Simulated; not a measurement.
The system is Ge.

```
Ge
1.0
     0.00000    2.82891    2.82891
     2.82891    0.00000    2.82891
     2.82891    2.82891    0.00000
Ge
2
Cartesian
  4.2434 4.2434 4.2434
  2.8289 2.8289 2.8289
```

Base run:

| Quantity | Value |
| --- | --- |
| Program | unnamed code |
| Functional | PBE |
| Potentials or basis | all-electron LAPW, scalar-relativistic |
| Cutoff | 316 eV (chosen from the basis error) |
| Basis error allowed | 0.001 eV/atom |
| k mesh | 8 × 8 × 8 |
| Occupations | gaussian, width 0.013 eV |
| Spin | no spin polarisation |

Its results: band gap on the k mesh 0.04 eV, direct; pressure 3.6 GPa.

Problem. The run is repeated on the same cell with these changes: functional from PBE to r2SCAN; occupations from gaussian, width 0.013 eV to gaussian, width 0.05 eV. What comes out?

Solution. Band gap on the k mesh 0.45 eV, direct; pressure 0.7 GPa.

A k mesh can miss the band edges.

Run times: of two timed runs behind this (inputs of 2 atoms), the shorter took 15 s of wall time and the longer 20 s, on one thread of Arm Neoverse N1. Among them: PBE single point, 15 s. The hosts were shared, so the times are rough. The program was a development build.
